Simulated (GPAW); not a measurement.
The system is TiPt3.

```
CELL_PARAMETERS angstrom
3.89700 0.00000 0.00000
0.00000 3.89700 0.00000
0.00000 0.00000 3.89700
ATOMIC_POSITIONS crystal
Pt 0.50000 0.50000 0.00000
Pt 0.50000 0.00000 0.50000
Pt 0.00000 0.50000 0.50000
Ti 0.00000 0.00000 0.00000
```

```yaml
Program: GPAW 26.7.0
Task: relaxation of cell and atoms
Functional: PBEsol
Dispersion: D3
Potentials_or_basis: PAW data sets generated in the run's folder for this functional
Cutoff: 600 eV
Basis: pw
k_mesh: 7 × 7 × 7
Occupations: fermi-dirac, width 0.05 eV
Spin: no spin polarisation
```

At the start: pressure -7.4 GPa; volume 14.80 Å³/atom.

Problem. Where does the relaxation end?

Solution. Over 4 steps the energy falls by 9.0 meV/atom and the volume is 14.38 Å³/atom (-2.8 %); space group Pm-3m (No. 221, to 0.05 Å).

Step by step:
| step | energy change (eV) | largest force (eV/Å) | pressure (GPa) | volume (Å³) |
| --- | --- | --- | --- | --- |
| 1 | 0.0000 | 0.0000 | -7.39 | 59.18 |
| 2 | -0.0166 | 0.0000 | -5.58 | 58.75 |
| 3 | -0.0359 | 0.0000 | 0.26 | 57.48 |
| 4 | -0.0360 | 0.0000 | -0.01 | 57.53 |

Final structure:
```cif
data_structure
_symmetry_space_group_name_H-M 'P 1'
_symmetry_Int_Tables_number 1
_cell_length_a 3.8604
_cell_length_b 3.8604
_cell_length_c 3.8604
_cell_angle_alpha 90.000
_cell_angle_beta 90.000
_cell_angle_gamma 90.000
_cell_volume 57.53
loop_
_atom_site_label
_atom_site_type_symbol
_atom_site_fract_x
_atom_site_fract_y
_atom_site_fract_z
_atom_site_occupancy
Pt1 Pt 0.50000 0.50000 0.00000 1
Pt2 Pt 0.50000 0.00000 0.50000 1
Pt3 Pt 0.00000 0.50000 0.50000 1
Ti1 Ti 0.00000 0.00000 0.00000 1
```

Caveat: the real-space grid changes only in steps as the cell moves; pairwise dispersion overbinds metals, which lowers pressure and volume.

Time and hardware: the PBEsol+D3 cell relaxation behind this (4 atoms in its input) took 2.8 min of wall time on one thread of AMD EPYC 7R43 (Zen 3). The host was shared with other jobs, which can slow a run.
